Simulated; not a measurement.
MnSe:

```
Se Mn
1.0
     0.00000    2.73429    2.73429
     2.73429    0.00000    2.73429
     2.73429    2.73429    0.00000
Se Mn
1 1
Cartesian
  2.7343 2.7343 2.7343
  0.0000 0.0000 0.0000
```

The cell is a database's computed one.

Program: an electronic-structure code. Alike in all runs: task band structure; potentials or basis all-electron LAPW, scalar-relativistic; spin collinear, ferromagnetic start; cell as given; k mesh 8 × 8 × 8; cutoff (eV) 232; smearing fermi-dirac 0.05 eV; basis error allowed 0.001 eV/atom.

**Question.** Order these runs on this cell by their pressure, lowest first.
A. level r2SCAN
B. level LDA
C. level PBEsol

**Answer.** B (-9.2 GPa), C (-6.2 GPa), A (0.0 GPa).

Caveats: a cell with one magnetic atom can't hold antiferromagnetic order, which such compounds often take.

Wall times with 2 atoms in the input: LDA band structure, 13 s; PBEsol band structure, 13 s; r2SCAN band structure, 26 s. They ran on 2 threads of Arm Neoverse V2. Each time covers all that its run computed. The hosts were shared, and the program was a development build.
